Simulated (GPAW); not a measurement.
CdS (Hawleyite):

```
Cd S
1.0
     0.00000    2.91650    2.91650
     2.91650    0.00000    2.91650
     2.91650    2.91650    0.00000
Cd S
1 1
Direct
  0.00000 0.00000 0.00000
  0.75000 0.75000 0.75000
```

| Quantity | Value |
| --- | --- |
| Program | GPAW 26.7.0 |
| Task | relaxation of cell and atoms |
| Functional | RPBE |
| Potentials or basis | the program's PAW data sets (release 1.2.1) made for this functional |
| Cutoff | 600 eV |
| Basis | pw |
| k mesh | 8 × 8 × 8 |
| Occupations | fermi-dirac, width 0.05 eV |
| Spin | no spin polarisation |

At the start: pressure 4.8 GPa; volume 24.81 Å³/atom.

**Question.** Where does the relaxation end?

**Answer.** Over 6 steps the energy falls by 30.8 meV/atom and the volume is 27.14 Å³/atom (+9.4 %); space group F-43m (No. 216, to 0.05 Å).

Step by step:
```
step  energy change (eV)  largest force (eV/Å)  pressure (GPa)  volume (Å³)
   1              0.0000                0.0000            4.85        49.62
   2             -0.0158                0.0000            4.09        50.18
   3             -0.0387                0.0000            2.77        51.23
   4             -0.0567                0.0000            1.22        52.66
   5             -0.0615                0.0000           -0.30        54.30
   6             -0.0615                0.0000           -0.29        54.29
```

Final structure:
```cif
data_structure
_symmetry_space_group_name_H-M 'P 1'
_symmetry_Int_Tables_number 1
_cell_length_a 4.2501
_cell_length_b 4.2501
_cell_length_c 4.2501
_cell_angle_alpha 60.000
_cell_angle_beta 60.000
_cell_angle_gamma 60.000
_cell_volume 54.29
loop_
_atom_site_label
_atom_site_type_symbol
_atom_site_fract_x
_atom_site_fract_y
_atom_site_fract_z
_atom_site_occupancy
Cd1 Cd 0.00000 0.00000 0.00000 1
S1 S 0.75000 0.75000 0.75000 1
```

Caveat: the real-space grid changes only in steps as the cell moves.

The RPBE cell relaxation behind this (2 atoms in its input) took 91 s of wall time on one thread of Arm Neoverse V1. The host was shared with other jobs, which can slow a run.
